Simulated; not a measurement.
Level of theory: DFT PBE, scalar-relativistic, plane waves, PAW. Settings: cutoff 420 eV, Γ-centred meshes spaced at most about 0.3 Å⁻¹, and about 0.25 Å⁻¹ or finer for metals (2π included), Gaussian smearing. No spin polarisation in the final relaxations.

These are static total energies at zero pressure. Lower structures may exist.

Question: Order these relaxed structures of Ga₂AsP by energy, lowest first, with the energy over the lowest of them.
A.

```cif
data_structure
_symmetry_space_group_name_H-M 'R3m:H'
_symmetry_Int_Tables_number 160
_cell_length_a 3.9763
_cell_length_b 3.9763
_cell_length_c 19.4942
_cell_angle_alpha 90.000
_cell_angle_beta 90.000
_cell_angle_gamma 120.000
_cell_volume 266.93
loop_
_atom_site_label
_atom_site_type_symbol
_atom_site_symmetry_multiplicity
_atom_site_Wyckoff_symbol
_atom_site_fract_x
_atom_site_fract_y
_atom_site_fract_z
_atom_site_occupancy
Ga1 Ga 3 a 0.66667 0.33333 0.33080 1
Ga2 Ga 3 a 0.33333 0.66667 0.16930 1
P1 P 3 a 0.33333 0.66667 0.29171 1
As1 As 3 a 0.00000 0.00000 0.12485 1
```

B.

```cif
data_structure
_symmetry_space_group_name_H-M 'P3m1'
_symmetry_Int_Tables_number 156
_cell_length_a 3.3432
_cell_length_b 3.3432
_cell_length_c 8.9579
_cell_angle_alpha 90.000
_cell_angle_beta 90.000
_cell_angle_gamma 120.000
_cell_volume 86.71
loop_
_atom_site_label
_atom_site_type_symbol
_atom_site_symmetry_multiplicity
_atom_site_Wyckoff_symbol
_atom_site_fract_x
_atom_site_fract_y
_atom_site_fract_z
_atom_site_occupancy
Ga1 Ga 1 c 0.66667 0.33333 0.36272 1
Ga2 Ga 1 c 0.66667 0.33333 0.06179 1
P1 P 1 a 0.00000 0.00000 0.83233 1
As1 As 1 c 0.66667 0.33333 0.67215 1
```

C.

```cif
data_structure
_symmetry_space_group_name_H-M 'P-6m2'
_symmetry_Int_Tables_number 187
_cell_length_a 2.8517
_cell_length_b 2.8517
_cell_length_c 10.2618
_cell_angle_alpha 90.000
_cell_angle_beta 90.000
_cell_angle_gamma 120.000
_cell_volume 72.27
loop_
_atom_site_label
_atom_site_type_symbol
_atom_site_symmetry_multiplicity
_atom_site_Wyckoff_symbol
_atom_site_fract_x
_atom_site_fract_y
_atom_site_fract_z
_atom_site_occupancy
Ga1 Ga 2 i 0.66667 0.33333 0.73223 1
P1 P 1 b 0.00000 0.00000 0.50000 1
As1 As 1 e 0.66667 0.33333 0.00000 1
```

D.

```cif
data_structure
_symmetry_space_group_name_H-M 'Amm2'
_symmetry_Int_Tables_number 38
_cell_length_a 3.4382
_cell_length_b 8.6927
_cell_length_c 5.5313
_cell_angle_alpha 90.000
_cell_angle_beta 90.000
_cell_angle_gamma 90.000
_cell_volume 165.32
loop_
_atom_site_label
_atom_site_type_symbol
_atom_site_symmetry_multiplicity
_atom_site_Wyckoff_symbol
_atom_site_fract_x
_atom_site_fract_y
_atom_site_fract_z
_atom_site_occupancy
Ga1 Ga 4 e 0.50000 0.17935 0.54765 1
P1 P 2 a 0.00000 0.00000 0.32881 1
As1 As 2 b 0.50000 0.00000 0.99302 1
```

Answer: A (0 meV/atom), D (549 meV/atom), B (595 meV/atom), C (645 meV/atom). Forms: A P and As ordered on zinc blende sites, R3m; D Amm2; B P3m1; C P-6m2. Counting As or P atoms around Ga (for each partner element, those within 1.25 times its shortest distance or 1.15 times the sum of covalent radii, where it is the nearest in units of that sum or under 1.3; a plus sign parts groups by distance over the sum of covalent radii; the shortest distance is added where it exceeds 1.18 times the sum of covalent radii; a slash parts the counts of unlike sites): A has Ga 4; D has Ga 4+1; B has Ga 1/3 from 2.8 Å; C has Ga 4.

The R3m cell at 22.2 Å³/atom was relaxed from a Materials Project cell. Cells relaxed within their symmetry can be saddle points. Some types were kept out of the candidates beforehand, so the set may lack a known form.

Timing: 4 of the runs behind this (PBE cell relaxation; inputs of 4 atoms) needed 3.5 to 8.6 min of wall time each, on one thread of Intel Xeon Platinum 8259CL (Skylake/Cascade Lake). Launch command: `dft run input.yaml --threads 1 --pin off --max-ram 2560MiB --backend cpu --events-out ev --progress --plain --runs-dir out`. The hosts were shared, and the program was a development build.
